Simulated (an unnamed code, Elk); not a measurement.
**HgTe: Fourier components of the all-electron density**

```yaml
crystal:
  lattice:
    - [0.00000, 3.22350, 3.22350]
    - [3.22350, 0.00000, 3.22350]
    - [3.22350, 3.22350, 0.00000]
  atoms:
    - { symbol: Hg, position: [0.00000, 0.00000, 0.00000] }
    - { symbol: Te, position: [0.75000, 0.75000, 0.75000] }
```

Atoms are numbered in the order listed.

The cell is COD entry 1539232, as deposited and not checked against the literature; nothing was relaxed.

No spin–orbit coupling, which matters for the heavy atoms here.

Level of theory: DFT, PBE, all-electron APW+lo, Dirac cores, scalar-relativistic bands in Elk 11.2.3 with local patches.

Sampling and basis: a Γ-centred 9×9×9 k mesh, Fermi–Dirac smearing of 0.0816 eV, R·Kmax = 8 on the mean sphere radius, lmax = 10, no spin polarisation; the unnamed code's LAPW agrees with Elk's plain run of this crystal in finding no gap (where the two part, Elk's levels and gaps are left out).

|F| is in electrons for the cell listed above (2 atoms), for atoms at rest (no thermal factor, no anomalous dispersion); h k l refer to that cell's reciprocal vectors, one member of each set of equal d and |F|.

| h k l | count | d (Å) | sin θ/λ (1/Å) | F modulus (e) |
| --- | --- | --- | --- | --- |
| 1 1 1 | 8 | 3.7222 | 0.134 | 86.60 |
| 0 1 1 | 6 | 3.2235 | 0.155 | 27.08 |
| 1 2 1 | 12 | 2.2794 | 0.219 | 106.81 |
| 0 1 2 | 24 | 1.9438 | 0.257 | 73.98 |
| 2 0 0 | 8 | 1.8611 | 0.269 | 24.81 |
| 2 2 0 | 6 | 1.6118 | 0.310 | 94.90 |
| 3 1 1 | 24 | 1.4790 | 0.338 | ? |
| 1 -1 -2 | 24 | 1.4416 | 0.347 | 23.00 |
| 2 3 3 | 24 | 1.3160 | 0.380 | 86.92 |
| 3 1 3 | 24 | 1.2407 | 0.403 | 61.67 |
| 0 0 3 | 8 | 1.2407 | 0.403 | 61.69 |
| 0 2 -2 | 12 | 1.1397 | 0.439 | 80.81 |
| 4 1 2 | 48 | 1.0897 | 0.459 | 57.67 |
| 1 -3 0 | 24 | 1.0745 | 0.465 | 20.69 |
| 3 3 0 | 6 | 1.0745 | 0.465 | 20.70 |
| 4 1 3 | 24 | 1.0194 | 0.491 | 75.92 |
| 4 1 0 | 24 | 0.9832 | 0.509 | 54.42 |
| 4 2 0 | 24 | 0.9719 | 0.514 | ? |
| 4 0 0 | 8 | 0.9305 | 0.537 | 71.90 |
| 0 3 4 | 48 | 0.9028 | 0.554 | ? |
| 3 5 2 | 24 | 0.8940 | 0.559 | 19.17 |
| 1 5 2 | 48 | 0.8615 | 0.580 | 68.51 |
| 1 0 -4 | 24 | 0.8393 | 0.596 | 49.42 |
| 4 -1 2 | 48 | 0.8393 | 0.596 | 49.42 |
| 0 4 4 | 6 | 0.8059 | 0.620 | 65.60 |
| 2 2 -3 | 24 | 0.7876 | 0.635 | 47.42 |
| 5 4 5 | 24 | 0.7818 | 0.640 | 17.93 |
| 4 -1 3 | 24 | 0.7818 | 0.640 | 17.93 |
| 3 0 -3 | 36 | 0.7598 | 0.658 | 63.07 |
| 2 -4 -1 | 48 | 0.7444 | 0.672 | 45.67 |

(1) Fill in the row 4 2 0.

(2) Fill in the row 3 1 1.

(3) Fill in the row 0 3 4.

(4) What is F(000)?

Answers

(1) |F| = 19.88 e.

(2) |F| = 66.87 e.

(3) |F| = 51.72 e.

(4) The number of electrons in the cell, 132.

Wall time of the runs with 2 atoms in the input: unnamed code, 43 s on one thread (processor not recorded). The times give a sense of scale. Some hosts were shared, so the times are rough. The unnamed code was a development build.
